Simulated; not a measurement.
Runs of the program on LaSb. Symmetry: Fm-3m, No. 225, cubic system. Conventional cell: a = 6.490 Å, b = 6.490 Å, c = 6.490 Å, α = 90.00°, β = 90.00°, γ = 90.00°. La (site symmetry m-3m) has 6 Sb at 3.25 Å as nearest neighbours. Sb (site symmetry m-3m) is surrounded by 6 La at 3.25 Å.

```tsv
task	level	potentials or basis	k mesh	cutoff (eV)	smearing	basis error allowed	mesh quality	gap on the mesh (eV)	pressure (GPa)	V0 of scaled cells (Å³/atom)	B0 (GPa)
equation of state	PBEsol	all-electron LAPW, scalar-relativistic	7 × 7 × 7	-	fermi-dirac 0.05 eV	0.0005 eV/atom	not flagged	-	-	33.61	58
single point	PBE0	all-electron PAW datasets made for the crystal	6 × 6 × 6	290	fermi-dirac 0.05 eV	-	coarse	none	-	-	-
equation of state	LDA	all-electron LAPW, scalar-relativistic	7 × 7 × 7	-	fermi-dirac 0.05 eV	0.001 eV/atom	not flagged	-	-	(a)	61
single point	HSE06	all-electron PAW datasets made for the crystal	6 × 6 × 6	290	fermi-dirac 0.05 eV	-	coarse	none	-	-	-
single point	PBEsol	all-electron LAPW, scalar-relativistic	4 × 4 × 4	163	fermi-dirac 0.03 eV	0.001 eV/atom	coarse	none	-0.8	-	-
band structure	PBEsol	all-electron LAPW, scalar-relativistic	5 × 5 × 5	163	fermi-dirac 0.05 eV	0.001 eV/atom	coarse	-	-0.9	-	-
single point	PBEsol	all-electron LAPW, scalar-relativistic	7 × 7 × 7	163	fermi-dirac 0.05 eV	0.001 eV/atom	not flagged	none	-0.9	-	-
equation of state	PBEsol	all-electron LAPW, scalar-relativistic	7 × 7 × 7	-	fermi-dirac 0.05 eV	0.001 eV/atom	not flagged	-	-	33.61	58
```

Alike in all rows: no spin polarisation; cell as given.

Problem. Fill in the values left out.

Solution. (a) 32.82.

Caveats: some runs use coarse meshes; the k mesh is thin for a metal, which can move the energy by tens of meV per atom (some runs); the program warned that the printed levels may be off, so bands, gaps and densities of states are rough (some runs).

A k mesh can miss the band edges, and the runs leave out spin-orbit coupling on La, Sb.

A gap of «none» marks a metal or a gap under the smearing width.

Not every run made on this cell is shown here.

Wall time of the runs with 2 atoms in the input: PBEsol single point (2 runs), 1.9 to 3.8 s each; PBEsol band structure, 6.1 s; PBEsol equation of state (2 runs), 27 to 61 s each; LDA equation of state, 64 s; PBE0 single point, 5.6 min; HSE06 single point, 6.1 min. They ran on 2 threads of various AMD EPYC and Arm Neoverse processors. Launch command of the longest: `dft run input.yaml --threads 2 --pin off --max-ram 8192MiB --backend cpu --events-out ev --progress --plain --runs-dir out`. Each time covers all that its run computed. The hosts were shared, so the times are rough. The program was a development build.
